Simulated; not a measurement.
**ZrTiN2: the effect of exact exchange**

The system is ZrTiN2.

```
Zr Ti N
1.0
     1.57391    0.90870    5.11815
    -1.57391    0.90870    5.11815
     0.00000   -1.81740    5.11815
Zr Ti N
1 1 2
Direct
  0.50000 0.50000 0.50000
  0.00000 0.00000 0.00000
  0.25633 0.25633 0.25633
  0.74367 0.74367 0.74367
```

The cell comes from a database or a generator and needn't be the stable form of this composition.

Alike in all runs:

- Program: an electronic-structure code
- Task: single point
- Functional: HSE06 form with a typed share of exact exchange
- Potentials or basis: built-in PAW
- Cutoff: 420 eV (not typed: the program's choice for these potentials)
- k mesh: 5 × 5 × 5
- Occupations: fermi-dirac, width 0.05 eV
- Spin: no spin polarisation

```csv
exact exchange,pressure (GPa),largest force (eV/Å)
0.05,-4.3,0.20
0.1,?,?
0.15,-7.1,0.17
0.2,-8.4,0.16
0.25,-9.8,0.14
0.3,-11.1,0.12
0.4,-13.6,0.09
0.5,-16.1,0.05
```

Question: What does the run with exact exchange 0.1 give?

Answer: Pressure -5.7 GPa; largest force 0.19 eV/Å.

Worked out: A straight line through the other rows of the pressure, of slope -26.2 GPa per unit of exact exchange, gives -5.8 GPa, against the run's -5.7. A straight line through the other rows of the largest force, of slope -0.334 eV/Å per unit of exact exchange, gives 0.19 eV/Å, against the run's 0.19.

Caveats: all runs use coarse meshes; the PAW data sets come from PBE, with cores solved anew for the run's functional, which leaves a small shift of forces and pressure; the thresholds are loose for stress.

Time and hardware: 8 timed runs behind this (inputs of 4 atoms) took 47 to 55 s of wall time each (median 52 s), on 2 threads of Arm Neoverse N1 or Intel Xeon at 2.7 GHz. Launch command: `dft run input.yaml --threads 2 --pin off --max-ram 5632MiB --backend cpu --events-out ev --progress --plain --runs-dir out`. The hosts were shared with other jobs. The program was a development build.
